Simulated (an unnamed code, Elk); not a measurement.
Do Elk and the unnamed code agree on CuAu (P4/mmm)?

```xyz
2
Lattice="2.8107 0.0000 0.0000 0.0000 2.8107 0.0000 0.0000 0.0000 3.6850" Properties=species:S:1:pos:R:3 pbc="T T T"
Cu    1.4054    1.4054    1.8425
Au    0.0000    0.0000    0.0000
```

Cell and positions are as listed in the database, not relaxed. Both programs use LDA, scalar-relativistic bands, a 10×10×8 mesh for the density and a 16×16×12 mesh for the levels. Elk 11.2.3 with local patches: APW+lo, RKmax 7.5, extra and conduction local orbitals on the fine mesh. The unnamed code: LAPW with a basis error target of 1 meV/atom.

Q: How do the interband spectra along x compare, as means of ε₂ over windows of 3 eV (independent particles; Gaussian lines of σ = 0.15 eV in the unnamed code, Lorentzian lines of half width 0.19 eV in Elk)?

A: 

```json
{"window (eV)": "3 to 6", "Elk": "6.20", "unnamed code": "6.37", "unnamed code/Elk": "1.03"}
{"window (eV)": "6 to 9", "Elk": "3.71", "unnamed code": "3.71", "unnamed code/Elk": "1.00"}
{"window (eV)": "9 to 12", "Elk": "2.66", "unnamed code": "2.64", "unnamed code/Elk": "0.99"}
{"window (eV)": "12 to 15", "Elk": "2.31", "unnamed code": "2.34", "unnamed code/Elk": "1.01"}
{"window (eV)": "15 to 18", "Elk": "1.74", "unnamed code": "1.74", "unnamed code/Elk": "1.00"}
```

Lorentzian tails move some weight between windows, most of all next to a gap or a strong peak.

Keep in mind: cell far from its zero-pressure volume under this functional; no spin-orbit coupling on heavy atoms; filled d bands lie too high at this level, so their transitions start too early; these sums move with the mesh, by several per cent and more for small sheets; Fermi surface not resolved by the mesh.

Wall-clock times with 2 atoms in the input: LDA band structure in the unnamed code, 3 min on one thread of Intel Xeon Platinum 8488C (Sapphire Rapids). The hosts were shared with other jobs. The unnamed code was a development build.
